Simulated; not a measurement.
**Ionic part of the dielectric constant of MgBr₂ at 3 GPa, mode by mode**

Method: DFT PBEsol, scalar-relativistic, plane waves, PAW. Plane waves to 420 eV; Γ-centred k mesh 9×9×4; fixed occupations. No spin polarisation. Phonons by linear response, acoustic sum rule imposed.

It takes space group P-3m1 (No. 164, trigonal). Conventional cell: a = 3.727 Å, b = 3.727 Å, c = 5.920 Å, α = 90.00°, β = 90.00°, γ = 120.00°. Mg (site symmetry -3m) has 6 Br at 2.63 Å as nearest neighbours. Around Br (site symmetry 3m) lie 3 Mg at 2.63 Å.

The crystal is built of layers and no dispersion correction was added, so the binding between them is poorly described, and with it their spacing and whatever depends on it. The run warned that the force constants aren't converged on this k mesh, so the frequencies and all that is formed from them are rough.

The primitive cell has V = 71.21 Å³ and ε∞,xx = 3.857. Each polar mode adds Δε = (4.92064×10⁷/V)·S/ν² along x, with S its oscillator strength in e²/amu, ν in cm⁻¹ and V in Å³.

Q: From these modes, find each Δε and ε0,xx.
```json
{"ν (cm⁻¹)": "229.7", "S_xx (e²/amu)": "0.2482"}
```

A:
| ν (cm⁻¹) | Δε |
| --- | --- |
| 229.7 | 3.25 |

The sum is 3.250, so ε0,xx = 7.11; the run's tensor has 7.11.

Q: Where do the longitudinal modes lie for a wave vector along x?

A: At 312 cm⁻¹. The Lyddane–Sachs–Teller product Π(ν_LO/ν_TO)² = 1.84 matches ε0/ε∞ = 1.84.

Time and hardware: the PBEsol phonon run behind this took 94 s on one thread (processor not recorded). The program was a development build.
